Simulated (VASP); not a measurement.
AlP: electron localisation function with PBE

**Measured values to compare with.**

A printed reference work, data compilation reports, for a bulk crystal of AlP at 4.2 K: band gap 2.505 eV (indirect).

AlP:

```
P Al
1.0
     0.00000    2.72550    2.72550
     2.72550    0.00000    2.72550
     2.72550    2.72550    0.00000
P Al
1 1
Direct
  0.75000 0.75000 0.75000
  0.00000 0.00000 0.00000
```

- Program: VASP 6.6.1
- Task: electron localisation function
- Functional: PBE
- Potentials or basis: VASP PAW PBE potentials, release 64 (P, Al)
- Cutoff: 520 eV
- k mesh: 8 × 8 × 8
- Occupations: gaussian, width 0.02 eV
- Spin: no spin polarisation
- Further INCAR settings: ALGO = Normal; EDIFF = 1e-06

| Quantity | Value |
| --- | --- |
| Pressure | 2.6 GPa |
| Band gap on the k mesh | 1.57 eV, indirect (least direct gap 3.35 eV) |

Levels at points of the mesh, in eV from the valence-band top:
| k point | band 1 | band 2 | band 3 | band 4 | band 5 | band 6 | band 7 | band 8 |
| --- | --- | --- | --- | --- | --- | --- | --- | --- |
| (0.00, 0.00, 0.00) | -11.53 | 0.00 | 0.00 | 0.00 | 3.35 | 4.57 | 4.57 | 4.57 |
| (0.50, 0.00, 0.00) | -9.84 | -5.55 | -0.77 | -0.77 | 2.83 | 4.82 | 4.82 | 8.29 |
| (0.50, 0.50, 0.00) | -9.17 | -5.32 | -2.11 | -2.11 | 1.57 | 2.47 | 11.12 | 11.12 |

Wall time 9.7 s on 1 thread of Intel(R) Xeon(R) Platinum 8559C (Emerald Rapids), on a shared host, peak memory 0.16 GiB.

A measured gap of AlP is 2.505 eV (indirect; 4.2 K; a printed reference work, data compilation); the calculated 1.57 eV misses it by -0.94 eV. The value is that of PBE on a finite k mesh, which can miss the band edges, without temperature or zero-point motion. Semilocal functionals fall short of measured gaps as a rule.
